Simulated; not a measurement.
**Be: the effect of functional**

Be:

```xyz
2
Lattice="2.2853 0.0000 0.0000 -1.1426 1.9791 0.0000 0.0000 0.0000 3.5842" Properties=species:S:1:pos:R:3 pbc="T T T"
Be    1.1427    0.6597    2.6882
Be    0.0000    1.3194    0.8961
```

Alike in all runs:

```yaml
Program: an electronic-structure code
Task: band structure
Potentials_or_basis: all-electron LAPW, scalar-relativistic
Basis_error_allowed: 0.001 eV/atom
k_mesh: 13 × 13 × 8
Occupations: fermi-dirac, width 0.05 eV
Spin: no spin polarisation
```

One run gave: pressure -3.9 GPa. Which functional did it use?
A. r2SCAN
B. PBEsol
C. LDA

B.

```csv
functional,cutoff,pressure (GPa)
PBEsol,140 eV (chosen from the basis error),-3.9
LDA,141 eV (chosen from the basis error),-8.3
r2SCAN,140 eV (chosen from the basis error),-2.8
```

Runs at the PBE level aren't shown here.

Timing: 3 timed runs behind this (inputs of 2 atoms) took 1.9 to 2.5 s of wall time each, on one thread of Arm Neoverse V2. The hosts were shared, so the times are rough. The program was a development build.
